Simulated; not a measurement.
## How settings move the G0W0 gap of BAs (P6_3mc)

BAs (P6_3mc) from a database of computed structures, relaxed with r2SCAN; one-shot G0W0 without spin-orbit coupling. The values are computed, spin-unpolarised, and not measurements.

```
B As
1.0
     3.36546    0.00000    0.00000
    -1.68273    2.91457    0.00000
     0.00000    0.00000    5.57519
B As
2 2
Direct
  0.33333 0.66667 0.37457
  0.66667 0.33333 0.87457
  0.33333 0.66667 0.00043
  0.66667 0.33333 0.50043
```

Gaps are read over the mesh points alone. G0W0 values are finite-basis, finite-mesh values.
```csv
start,potentials,frequency model,mesh,empty bands,screening cutoff (eV),Kohn-Sham gap (eV),G0W0 gap (eV),rough cost
r2SCAN,PAW,contour deformation,6×6×2,88,80,1.33,1.71,70 core-seconds
r2SCAN,PAW,contour deformation,6×6×2,205,140,1.33,1.85,4 core-minutes
r2SCAN,PAW,contour deformation,6×6×2,377,210,1.33,1.90,17 core-minutes
HSE06,PAW,contour deformation,6×6×2,205,140,1.79,1.99,6 core-minutes
LDA,PAW,contour deformation,6×6×2,205,140,1.08,1.70,4 core-minutes
PBE,PAW,contour deformation,6×6×2,205,140,1.14,1.72,4 core-minutes
r2SCAN,PAW,Godby-Needs pole,6×6×2,205,140,1.33,1.81,4 core-minutes
r2SCAN,PAW,contour deformation,6×6×4,88,80,1.33,1.70,2.7 core-minutes
r2SCAN,norm-conserving,contour deformation,6×6×2,205,140,1.32,1.84,9 core-minutes
```

The quasiparticle gap on this mesh is 1.90 eV (Γ to M), against 1.33 eV from r2SCAN: +0.57 eV. Renormalisation factors Z lie between 0.75 and 0.82.

Raising bands and cutoff together moves the gap by +0.14 eV (80 to 140 eV), then +0.05 eV (140 to 210 eV); the last step is still large, so the basis limit isn't reached. Starting from HSE06 (1.79 eV against r2SCAN's 1.33 eV) gives 1.99 eV, +0.14 eV from G0W0@r2SCAN at the same screening cutoff. Starting from LDA (1.08 eV against r2SCAN's 1.33 eV) gives 1.70 eV, -0.15 eV from G0W0@r2SCAN at the same screening cutoff. Starting from PBE (1.14 eV against r2SCAN's 1.33 eV) gives 1.72 eV, -0.13 eV from G0W0@r2SCAN at the same screening cutoff. The Godby-Needs plasmon pole differs from contour deformation by -0.04 eV. A 6×6×4 mesh in place of 6×6×2 changes the opening over r2SCAN by -0.01 eV (the gap on the mesh by -0.01 eV). Norm-conserving potentials (wave cutoff 1230 eV against 500 eV) shift the quasiparticle gap by -0.01 eV and the r2SCAN gap by -0.01 eV. r2SCAN runs take a wave cutoff of 500 eV.

Hardware for the timed runs behind this: 2 threads of Arm Neoverse V1. The hosts were shared, and the program was a development build.
